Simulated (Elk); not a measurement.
# CsH under changes of volume

One of the cells (32.401 Å³/atom); the others are scaled copies at fixed shape and fractional positions:

```
Cs H
1.0
     0.00000    3.18800    3.18800
     3.18800    0.00000    3.18800
     3.18800    3.18800    0.00000
Cs H
1 1
Direct
  0.00000 0.00000 0.00000
  0.50000 0.50000 0.50000
```

```yaml
Program: Elk 11.2.3 (patched build)
Functional: LDA
Potentials_or_basis: APW+lo converged
rgkmax: 10
k_mesh: 7 × 7 × 7
Occupations: fermi-dirac, width 0.05 eV
Spin: no spin polarisation
```

| volume (Å³/atom) | energy over the lowest point (meV/atom) | gap on the mesh (eV) |
| --- | --- | --- |
| 30.457 | 0.00 | 2.17 |
| 31.105 | 3.53 | 2.19 |
| 31.753 | 7.66 | 2.21 |
| 32.401 | 12.42 | 2.23 |
| 33.049 | 17.68 | 2.25 |
| 33.697 | ? | ? |
| 34.345 | 29.87 | 2.29 |

Problem. What does the run at 33.697 Å³/atom give?

Solution. Energy over the lowest point 23.59 meV/atom; gap on the mesh 2.27 eV.

Worked out: A Birch-Murnaghan fit of order 3 (a polynomial in V^(-2/3)) to the other rows has no minimum within the range. It gives 23.52 meV/atom at 33.697 Å³/atom, against the run's 23.59. A straight line through the other rows of the gap, of slope 0.999 eV per unit of ln V (its deformation potential), gives 2.27 eV, against the run's 2.27.

Energies are extrapolated to zero smearing.

Caveats: spin-orbit coupling is left out, which moves the levels of the heavy elements; an odd mesh through Γ misses points on the zone boundary, where band edges often lie.

Run times: 7 timed runs behind this (LDA equation of state; inputs of 2 atoms) needed 18 to 19 s of wall time each (median 19 s), on 4 threads of AMD EPYC 9R45 (Zen 5). Launch command: `OMP_NUM_THREADS=4 elk`. The hosts were shared with other jobs.
